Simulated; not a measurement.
A run on Al2Os: DFT, LDA, norm-conserving pseudopotentials, the program's default files, scalar-relativistic.

Command: `dft run input.yaml --threads 1 --pin off --max-ram 3072MiB --backend cpu --events-out ev --progress --plain --runs-dir out`

```yaml
crystal:
  lattice:
    - [-1.5776634096, 1.5776634096, 4.1512701384]
    - [1.5776634096, -1.5776634096, 4.1512701384]
    - [1.5776634096, 1.5776634096, -4.1512701384]
  atoms:
    - { symbol: Al, position: [0.2980279632, 0.2980279632, -0.12] }
    - { symbol: Al, position: [0.66133186, 0.66133186, 0.0] }
    - { symbol: Os, position: [0.0406401768, 0.0406401768, 0.12] }
kpoints:
  mp_grid: { grid: [10, 10, 10] }
scf:
  occupations: { method: fermi_dirac, width: 0.03 }
hamiltonian:
  xc: lda
  pseudopotentials: { kind: nc }
output:
  forces: true
  stress: true
  eigenvalues: true
  efg: { contact_densities: true }
  populations: true
```

Q: How does the run end?

A: It is refused before any iteration. The log ends:
```
Error: output.efg without hamiltonian.pseudopotentials.kind: paw|paw_fr|all_electron or hamiltonian.pseudopotentials.kind: all_electron — the all-electron EFG reconstruction needs the PAW one-centre densities; drop the efg request, or set kind: paw (paw_fr under spin-orbit coupling) (under a functional that reads the kinetic-energy density, kind: paw is refused in some combinations and carries risks of its own in the rest: see hamiltonian.xc for the refusals and hamiltonian.pseudopotentials.kind for the risks, both in the input reference; kind: paw is refused beside gw.static_remainder)
```

Run time: the run behind this (3 atoms in its input) lasted 0.02 s of wall time on one thread of Intel Xeon Platinum 8375C (Ice Lake). The host was shared, so the time is rough. The program was a development build.
